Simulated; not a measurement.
# Ga2BiAs, space group R3m: an equation of state with a fit

Computed with the program's Python interface.

Run as a notebook:

**Cell 1**
```python
import dft as az
import numpy as np
```

**Cell 2**
```python
VECTORS = np.array([
    [2.17014253, 1.25293237, 7.05934084],
    [-2.17014253, 1.25293237, 7.05934084],
    [0.0, -2.50586475, 7.05934084],
])
SITES = [
    ("Ga", (0.117173, 0.117173, 0.117173)),
    ("Ga", (0.63289333, 0.63289333, 0.63289333)),
    ("Bi", (0.500431, 0.500431, 0.500431)),
    ("As", (0.99950267, 0.99950267, 0.99950267)),
]
```

**Cell 3**
```python
def build(cell):
    crystal = az.Crystal(lattice=az.Lattice.of(cell))
    for symbol, position in SITES:
        crystal = crystal.atom(symbol, position)
    return crystal
```

**Cell 4**
```python
# scale the volume, keep shape and fractions
volumes, energies = [], []
for scale in np.linspace(0.88, 1.12, 7):
    cell = VECTORS * scale ** (1 / 3)
    calc = (
        build(cell).calculation()
        .functional("lda")
        .pseudopotentials("paw")
        .occupations("fermi_dirac")
        .basis(500)
        .kpoints(6, 6, 6)
    )
    data = calc.run(threads=1).report
    volumes.append(abs(np.linalg.det(cell)) / len(SITES))
    energies.append(data["free_energy_ev"] / len(SITES))
    print(f"V = {volumes[-1]:8.4f} A^3/atom  F = {energies[-1]:.5f} eV/atom")
```
Output:
```text
V =  25.3369 A^3/atom  F = -6068.43043 eV/atom
V =  26.4886 A^3/atom  F = -6068.43634 eV/atom
V =  27.6403 A^3/atom  F = -6068.42546 eV/atom
V =  28.7920 A^3/atom  F = -6068.40151 eV/atom
V =  29.9436 A^3/atom  F = -6068.36743 eV/atom
V =  31.0953 A^3/atom  F = -6068.32551 eV/atom
V =  32.2470 A^3/atom  F = -6068.27757 eV/atom
```

**Cell 5**
```python
# third-order Birch-Murnaghan: a cubic in V^(-2/3)
x = np.array(volumes) ** (-2 / 3)
poly = np.polynomial.Polynomial.fit(x, energies, 3).convert()
roots = poly.deriv().roots()
x0 = min((r.real for r in roots if abs(r.imag) < 1e-9 and poly.deriv(2)(r.real) > 0), key=lambda r: abs(r - x.mean()))
v0 = x0 ** -1.5
b0 = 4 / 9 * poly.deriv(2)(x0) * v0 ** (-7 / 3) * 160.21766
b1 = 4 + 2 / 3 * x0 * poly.deriv(3)(x0) / poly.deriv(2)(x0)
print(f"V0 = {v0:.4f} A^3/atom, B0 = {b0:.1f} GPa, dB/dP = {b1:.2f}")
```
Output:
```text
V0 = 26.2739 A^3/atom, B0 = 55.6 GPa, dB/dP = 4.76
```

A third-order Birch-Murnaghan fit through the 7 points has its minimum at 26.27 Å³ an atom, 8.7 % below the typed cell, with a bulk modulus of 56 GPa and dB/dP = 4.8. From that minimum the energy rises by 6.2 meV an atom on the compressed side and 159.1 meV on the expanded side. The window is off centre, so dB/dP is rough.

Absolute energies stand on the zero of these potentials, so only differences at equal settings mean something. Shape and fractional positions are held along the curve, so the bulk modulus is an upper value where they are free to relax. For a metal this k-point mesh is coarse: on a finer one energies can move by several to tens of meV an atom and pressures by half a GPa or more, differences at one mesh by less. Spin-orbit coupling, which matters for elements this heavy, is left out. This cell is a computed structure, which may not be the phase found in nature. Finished in 90 s on 1 thread of Arm Neoverse V1 (shared host), peak memory 0.51 GiB.
